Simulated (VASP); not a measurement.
**Rb3Sb: single point with PBE**

Rb3Sb:

```xyz
4
Lattice="0.0000 4.4316 4.4316 4.4316 0.0000 4.4316 4.4316 4.4316 0.0000" Properties=species:S:1:pos:R:3 pbc="T T T"
Rb    0.0000    0.0000    0.0000
Rb    6.6474    6.6474    6.6474
Rb    2.2158    2.2158    2.2158
Sb    4.4316    4.4316    4.4316
```

The cell comes from a database or a generator and needn't be the stable form of this composition.

```json
{
  "Program": "VASP 6.6.1",
  "Task": "single point",
  "Functional": "PBE",
  "Potentials or basis": "VASP PAW PBE potentials, release 64 (Rb_sv, Sb)",
  "Cutoff": "520 eV",
  "k mesh": "4 × 4 × 4",
  "Occupations": "gaussian, width 0.1 eV",
  "Spin": "no spin polarisation",
  "Dipole correction": "no",
  "Further INCAR settings": "ALGO = Normal; EDIFF = 1e-06; NBANDS = 24"
}
```

```yaml
Pressure: 0.4 GPa
Band_gap_on_the_k_mesh: 0.51 eV, indirect (least direct gap 0.66 eV)
```

Levels at points of the mesh, in eV from the valence-band top:
```csv
k point,band 14,band 15,band 16,band 17,band 18,band 19
"(0.00, 0.00, 0.00)",-0.16,-0.16,-0.16,0.51,2.24,2.24
"(0.50, 0.00, 0.00)",-1.07,-0.22,-0.22,2.48,3.03,3.43
"(0.50, 0.50, 0.00)",-0.97,0.00,0.00,1.50,1.74,3.78
```

Run time: 41 s on 1 thread of Intel(R) Xeon(R) Platinum 8259CL CPU @ 2.50GHz (Skylake/Cascade Lake) (shared host), peak memory 0.32 GiB.

Caveat: spin-orbit coupling is left out, which moves the levels of the heavy elements. A k mesh can miss the band edges.
